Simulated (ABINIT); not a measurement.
The system is SiC (Moissanite 3C).

```
Si C
1.0
     0.00000    2.17900    2.17900
     2.17900    0.00000    2.17900
     2.17900    2.17900    0.00000
Si C
1 1
Direct
  0.00000 0.00000 0.00000
  0.75000 0.75000 0.75000
```

Base run:

* Program: ABINIT 10.8.3 (patched build)
* Functional: r2SCAN
* Potentials or basis: unnamed-code NC PBE
* Cutoff: 1333 eV
* k mesh: 10 × 10 × 10
* Occupations: fermi-dirac, width 0.05 eV
* Spin: no spin polarisation

Its results: band gap on the k mesh 1.59 eV, indirect (least direct gap 5.02 eV); pressure 3.8 GPa.

Problem. After a change of settings the same cell gave: band gap on the k mesh 1.65 eV, indirect (least direct gap 5.00 eV); pressure 1.8 GPa. Which change was it?
A. functional from r2SCAN to rPW86PBE; potentials or basis from unnamed-code NC PBE to PseudoDojo NC SR PBE v0.4.1 standard; cutoff from 1333 eV to 1116 eV
B. functional from r2SCAN to WC; potentials or basis from unnamed-code NC PBE to PseudoDojo NC SR PBEsol v0.4.1 standard; cutoff from 1333 eV to 1116 eV
C. potentials or basis from unnamed-code NC PBE to JTH PAW PBE v2.0; cutoff from 1333 eV to 653 eV; k mesh from 10 × 10 × 10 to 4 × 4 × 4
D. functional from r2SCAN to PW91; potentials or basis from unnamed-code NC PBE to JTH PAW PBE v2.0; cutoff from 1333 eV to 544 eV

Solution. C.

Caveats: some runs use coarse meshes; a meta-GGA on potentials with a model core is unreliable (some runs); the potentials were made for another functional, which shifts forces and pressure (some runs); the PAW data sets were made with another functional, which shifts forces and pressure a little (some runs).

Runs at the PBE level aren't shown here.

Time and hardware: 6 timed runs behind this (inputs of 2 atoms) took 14 s to 12 min of wall time each (median 46 s), on one thread of Arm Neoverse V1. Among them: r2SCAN single point, 14 s; PW91 band structure, 37 s; WC band structure, 55 s; rPW86PBE band structure, 69 s; r2SCAN band structure, 12 min. Launch command: `abinit run.abi > log 2>&1`. The times give a sense of scale, and aren't a controlled comparison. The hosts were shared with other jobs.
